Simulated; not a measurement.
# TiNi: the effect of functional

The system is TiNi.

```
CELL_PARAMETERS angstrom
3.00786 0.00000 0.00000
0.00000 3.00786 0.00000
0.00000 0.00000 3.00786
ATOMIC_POSITIONS crystal
Ni 0.00000 0.00000 0.00000
Ti 0.50000 0.50000 0.50000
```

The cell comes from a database or a generator and needn't be the stable form of this composition.

The cell isn't the ideal one: volume scaled by 1.02.

Alike in all runs:

| Property | Result |
| --- | --- |
| Program | unnamed code |
| Task | single point |
| Potentials or basis | built-in PAW |
| k mesh | 9 × 9 × 9 |
| Occupations | fermi-dirac, width 0.05 eV |
| Spin | collinear spin, ferromagnetic start |
| Starting moments | [1.0, 1.0] μB |

Question: One run gave: pressure -6.1 GPa; moment 0.00 μB. Which functional did it use?
A. PBEsol
B. LDA
C. r2SCAN

Answer: A.

```csv
functional,cutoff,pressure (GPa),moment (μB)
LDA,420 eV (not typed: the program's choice for these potentials),-11.6,0.00
PBEsol,420 eV (not typed: the program's choice for these potentials),-6.1,0.00
r2SCAN,500 eV (not typed: the program's choice for these potentials),-2.9,0.59
```

Caveats: the PAW data sets come from PBE, with cores solved anew for the run's functional, which leaves a small shift of forces and pressure; the starting moments weren't kept (some runs); the magnetic or orbital state may not be the lowest (some runs).

Wall time of the runs with 2 atoms in the input: LDA single point, 2.5 s; PBEsol single point, 3 s; r2SCAN single point, 9.2 s. They ran on 2 threads of Arm Neoverse V1. Launch command: `dft run input.yaml --threads 2 --pin off --max-ram 5632MiB --backend cpu --events-out ev --progress --plain --runs-dir out`. Each time covers all that its run computed. The hosts were shared with other jobs. The program was a development build.
